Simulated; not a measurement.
## CaF2: stationary points along a deformation path

Computed with an electronic-structure code, DFT r2SCAN, scalar-relativistic, plane waves, PAW. The runs took a 500 eV cutoff, a Γ-centred 8×8×8 mesh and Gaussian smearing (0.05 eV). No spin polarisation. Energies are free energies at this smearing, counted from the undisturbed cell; pressure is positive in compression.

Zero of the scan (relaxed at this level; this form isn't the usual structure):

```
CELL_PARAMETERS angstrom
3.69709 0.00000 0.00000
0.00000 3.69709 0.00000
0.00000 0.00000 2.97937
ATOMIC_POSITIONS crystal
Ca 0.00000 0.00000 0.50000
F 0.00000 0.50000 0.00000
F 0.50000 0.00000 0.00000
```

At fixed volume and fractional coordinates, lengths along (0.000, 0.000, 1.000) are scaled against those across it; ρ is that ratio over its starting value. V = 13.575 Å³/atom. Δσ is the stress along the axis less the mean stress across it (compression positive).

| ρ | ΔE (meV/atom) | Δσ (GPa) | space group |
| --- | --- | --- | --- |
| 0.800 | 286.6 | 46.77 | P4/mmm |
| 0.850 | 150.3 | 33.10 | P4/mmm |
| 0.920 | 39.4 | 16.71 | P4/mmm |
| 0.960 | 9.4 | 8.19 | P4/mmm |
| 1.000 | 0.0 | -0.01 | P4/mmm |
| 1.050 | 13.7 | -10.01 | P4/mmm |
| 1.100 | 53.0 | -19.91 | P4/mmm |
| 1.200 | 198.8 | -39.76 | P4/mmm |
| 1.300 | 423.3 | -59.85 | P4/mmm |

Task: How does the stress give the slope of the energy, and where is the energy stationary?

Result: Along the path d ln(length) is 2/3 d ln ρ on the axis and −1/3 d ln ρ across it, so dE/d ln ρ = −(2/3) V Δσ: the energy falls with ρ where Δσ is positive. Δσ vanishes or changes sign at ρ = 1.000 (P4/mmm), a minimum at 0.0 meV/atom. Pairs of stationary points between two samples would go unseen, and could change a minimum read from distant neighbours into a maximum.

Task: Integrate that slope from ρ = 1 to 1.200 by the trapezoid rule.

Result: With V/N in Å³ and 1 eV/Å³ = 160.2 GPa the slopes at ρ = 1.000, 1.050, 1.100, 1.200 are 0, 565, 1125, 2246 meV/atom per unit of ln ρ. The steps add 13.8 + 39.3 + 146.6 = 199.8 meV/atom, against 198.8 from the energies; the trapezoid rule misses the curvature of the slope within each step.

Cost: 9 runs of about 1.7 core-minutes in all, on Intel Xeon Processor @ 2.50GHz (Skylake/Cascade Lake) (shared hosts).